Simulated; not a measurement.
BrF3 (Cmc2_1) from a database structure at its r2SCAN+rVV10 geometry, run in a PAW code at 2 levels of theory. (Simulation; no magnetic order is allowed.)

The PBE+SOC input:
```yaml
crystal:
  lattice:
    - [2.5829834805, -3.6571772814, 0.0]
    - [2.5829834805, 3.6571772814, 0.0]
    - [0.0, 0.0, 6.313502772]
  atoms:
    - { symbol: Br, position: [0.1582457624, 0.8417542376, 0.7423896209] }
    - { symbol: Br, position: [0.8417542376, 0.1582457624, 0.2423896209] }
    - { symbol: F, position: [0.9191631491, 0.0808368509, 0.8986612739] }
    - { symbol: F, position: [0.0808368509, 0.9191631491, 0.3986612739] }
    - { symbol: F, position: [0.7430344978, 0.2569655022, 0.4967640973] }
    - { symbol: F, position: [0.2569655022, 0.7430344978, 0.9967640973] }
    - { symbol: F, position: [0.6150714796, 0.3849285204, 0.132185008] }
    - { symbol: F, position: [0.3849285204, 0.6150714796, 0.632185008] }
kpoints:
  mp_grid: { grid: [6, 6, 4] }
  band_path:
    path:
      - [0.0, 0.0, 0.0]
      - [0.5, -0.5, 0.0]
      - [0.6252928829, -0.3747071171, 0.0]
      - [0.3747071171, 0.3747071171, 0.0]
      - [0.0, 0.0, -0.5]
      - [0.3747071171, 0.3747071171, -0.5]
      - [0.6252928829, -0.3747071171, -0.5]
      - [0.5, -0.5, -0.5]
      - [0.5, 0.0, 0.0]
    npoints: 1
hamiltonian:
  xc: pbe
scf:
  occupations: { method: fixed }
  n_extra_bands: 12
magnetization:
  noncollinear: true
  spin_orbit: true
output:
  forces: true
  stress: true
  eigenvalues: true
  write_density: true
  write_potential: true
  elf: true
  volumetric_format: npy
```

Main results, then, where recorded, the levels near the gap in eV from the Fermi energy (columns number the bands from 0), one row a point of the path (Γ, Y, C₀, Σ₀, Z, A₀, E₀, T, S):
```
Crystal: 8 atoms, lattice volume = 119.280 Å³
Symmetry: 4 space group operations + 4 with time reversal
Magnetic group: BNS 36.173 (UNI 271)
```
```
Basis set: ecut = 420 eV, 2349 PW (Γ)
Bands: 68, of which v1, the nominal top of the filled ones, is band 56 counted from 1 (55 counted from 0)
k-points: 39 of 144 (time reversal used)
Free energy (F): -10407.627786 eV
Fermi energy:    2.281310 eV
--- Forces (eV/Å), atoms counted from 1 ---
  atom   1  Br      0.00000      0.40401    -0.33424
  atom   2  Br      0.00000    -0.40401    -0.33424
  atom   3  F       0.00000      0.12099      0.03293
  atom   4  F       0.00000    -0.12099      0.03293
  atom   5  F       0.00000      0.23165      0.48081
  atom   6  F       0.00000    -0.23165      0.48081
  atom   7  F       0.00000      0.37519    -0.17950
  atom   8  F       0.00000    -0.37519    -0.17950
--- Stress (GPa, compression-positive) ---
        3.482197       0.000000       0.000000
        0.000000       5.951095       0.000000
        0.000000       0.000000       5.562867
  P = ⅓ Tr σ = 4.9987 GPa (49.987 kbar)
```
```tsv
band_50	band_51	band_52	band_53	band_54	band_55	band_56	band_57	band_58	band_59	band_60	band_61
-2.039	-2.039	-0.830	-0.830	-0.765	-0.765	2.303	2.303	2.615	2.615	3.826	3.826
-2.109	-2.109	-0.948	-0.948	0.000	0.000	2.470	2.470	2.748	2.748	3.427	3.427
-2.101	-2.098	-0.985	-0.949	-0.181	-0.149	2.461	2.527	2.750	2.761	3.483	3.495
-2.101	-2.098	-0.985	-0.949	-0.181	-0.149	2.461	2.527	2.750	2.761	3.483	3.495
-2.311	-2.311	-0.774	-0.774	-0.774	-0.774	2.740	2.740	2.740	2.740	3.815	3.815
-2.285	-2.285	-0.563	-0.563	-0.544	-0.544	2.596	2.596	2.618	2.618	3.794	3.794
-2.285	-2.285	-0.563	-0.563	-0.544	-0.544	2.596	2.596	2.618	2.618	3.794	3.794
-2.303	-2.303	-0.494	-0.494	-0.494	-0.494	2.542	2.542	2.542	2.542	3.800	3.800
-2.231	-2.231	-1.027	-1.027	-0.415	-0.415	2.632	2.632	2.872	2.872	3.503	3.503
```

PBE+SOC gives an indirect gap of 2.30 eV, from Y to Γ; the least direct gap is 2.47 eV at Y.

Question: In the first input these blocks are replaced (the band path and keys that only write files left aside):
```yaml
hamiltonian:
  xc: r2scan
scf:
  occupations: { method: fixed }
  n_extra_bands: 6
```
(magnetization left out)
What comes out?

Answer:
```
Basis set: ecut = 500 eV, 3043 PW (Γ)
Bands: 34, of which v1, the nominal top of the filled ones, is band 28 counted from 1 (27 counted from 0)
k-points: 39 of 144 (time reversal used)
Free energy (F): -10434.166898 eV
Fermi energy:    1.762656 eV
--- Forces (eV/Å), atoms counted from 1 ---
  atom   1  Br      0.00000    -0.02505      0.01715
  atom   2  Br      0.00000      0.02505      0.01715
  atom   3  F       0.00000    -0.01836      0.00010
  atom   4  F       0.00000      0.01836      0.00010
  atom   5  F       0.00000    -0.01373    -0.03110
  atom   6  F       0.00000      0.01373    -0.03110
  atom   7  F       0.00000    -0.03087      0.01389
  atom   8  F       0.00000      0.03087      0.01389
--- Stress (GPa, compression-positive) ---
        1.076548       0.000000       0.000000
        0.000000       0.826683       0.000000
        0.000000       0.000000       0.837282
  P = ⅓ Tr σ = 0.9135 GPa (9.135 kbar)
```
```tsv
band_25	band_26	band_27	band_28	band_29	band_30
-1.966	-0.853	-0.787	2.768	2.983	4.322
-2.036	-0.976	0.000	2.988	3.098	3.884
-2.027	-0.992	-0.165	3.026	3.085	3.952
-2.027	-0.992	-0.165	3.026	3.085	3.952
-2.341	-0.797	-0.797	3.185	3.185	4.276
-2.314	-0.564	-0.564	3.042	3.042	4.266
-2.314	-0.564	-0.564	3.042	3.042	4.266
-2.323	-0.504	-0.504	2.974	2.974	4.262
-2.153	-1.043	-0.425	3.172	3.192	3.972
```
r2SCAN gives an indirect gap of 2.77 eV, from Y to Γ; the least direct gap is 2.99 eV at Y. The mean pressure at these positions is +0.91 GPa, compression counted positive.

Totals of different functionals, or with and without spin-orbit coupling, can't be compared.

Only the levels marked +SOC include spin-orbit coupling.

Run times: 5 timed runs behind this (inputs of 8 atoms) needed 7.6 s to 2.9 min of wall time each (median 25 s), on 4 threads of Intel Xeon Platinum 8375C (Ice Lake). Among them: PBE band structure, 7.6 s; r2SCAN single point, 8.6 s; r2SCAN+rVV10 relaxation, 2.9 min. Launch command: `dft run input.yaml --threads 4 --pin off --max-ram 5529MiB --backend cpu --events-out ev --progress --plain --runs-dir out`. Each time covers all that its run computed. The hosts were shared with other jobs. The program was a development build.
